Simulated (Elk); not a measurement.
The system is Te2Mo.

```
CELL_PARAMETERS angstrom
3.51820 0.00000 0.00000
-1.75910 3.04685 0.00000
0.00000 0.00000 13.97360
ATOMIC_POSITIONS crystal
Te 0.66667 0.33333 0.37900
Te 0.33333 0.66667 0.87900
Te 0.66667 0.33333 0.12100
Te 0.33333 0.66667 0.62100
Mo 0.66667 0.33333 0.75000
Mo 0.33333 0.66667 0.25000
```

Base run:

| Quantity | Value |
| --- | --- |
| Program | Elk 11.2.3 (patched build) |
| Functional | TB-mBJ |
| Potentials or basis | APW+lo |
| rgkmax | 8 |
| k mesh | 9 × 9 × 2 |
| Occupations | fermi-dirac, width 0.05 eV |
| Spin | no spin polarisation |

Its results: band gap on the k mesh 0.88 eV, indirect (least direct gap 1.07 eV).

**Question.** The run is repeated on the same cell with these changes: functional from TB-mBJ to LDA. What comes out?

**Answer.** Band gap on the k mesh 0.76 eV, indirect (least direct gap 1.03 eV).

Caveats: spin-orbit coupling is left out, which moves the levels of the heavy elements; this is a model potential without an energy functional, so only levels have meaning (some runs).

A k mesh can miss the band edges.

Not every run made on this cell is shown here.

Wall times with 6 atoms in the input: LDA band structure, 63 s; TB-mBJ band structure, 14 min. They ran on 8 threads of Arm Neoverse V1. Launch command: `OMP_NUM_THREADS=8 elk`. Each time covers all that its run computed. The hosts were shared with other jobs, which can slow a run.
